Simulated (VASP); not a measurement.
# Find the fault: ZnS, relaxation of the atoms

ZnS, P1 (no. 1), 8 atoms in the cell. SCAN, relaxation of the atoms; PAW potentials Zn, S (PBE set).

VASP stops with «internal error in: us.F at line: 1398 internal ERROR SETYLM_AUG: 1 -29 44 44 0 1 -30».

The input:

INCAR:
```
ALGO = Normal
EDIFF = 1E-6
EDIFFG = -0.02
ENCUT = 350
IBRION = 3
ISIF = 2
ISMEAR = 0
KPAR = 4
LASPH = T
LCHARG = F
LMIXTAU = T
LREAL = F
LWAVE = F
METAGGA = SCAN
NELM = 60
NSW = 30
POTIM = 5.0
PREC = Normal
SIGMA = 0.05
SMASS = 0.4
```

KPOINTS:
```
k-points
0
Gamma
  3 3 3
```

POSCAR:
```
ZnS
1.0
    5.4040000000      0.0000000000      0.0000000000
    0.0000000000      5.4040000000      0.0000000000
    0.0000000000      0.0000000000      5.4040000000
Zn S
4 4
Direct
    0.7582700000      0.7553250000      0.7511460000
    0.2371320000      0.2563980000      0.7526320000
    0.2469550000      0.7522420000      0.2515840000
    0.7576100000      0.2451560000      0.2539190000
   -0.0056030000     -0.0072970000     -0.0092710000
    0.5115160000      0.4953010000     -0.0068400000
    0.4938140000     -0.0085060000      0.4970140000
    0.0003060000      0.5113820000      0.5098160000
```

Commands:
```
cat potpaw_PBE.64/Zn/POTCAR potpaw_PBE.64/S/POTCAR > POTCAR
mpirun -np 4 vasp_std > vasp.out
```

## Answer

Cause: ionic step far too long.

Changes that mend it:
```
- IBRION = 3
- POTIM = 5.0
- SMASS = 0.4
+ IBRION = 2
+ POTIM = 0.5
```

The faulty run was also given a lower NELM and NSW, to keep it short.

Run times: 3 timed runs behind this (inputs of 8 atoms; 1 unconverged or failed) lasted 2.1 to 63 min of wall time each, on 4 MPI ranks of Intel Xeon 6975P-C (Granite Rapids). For example: SCAN relaxation, 63 min. The hosts were shared, so the times are rough.
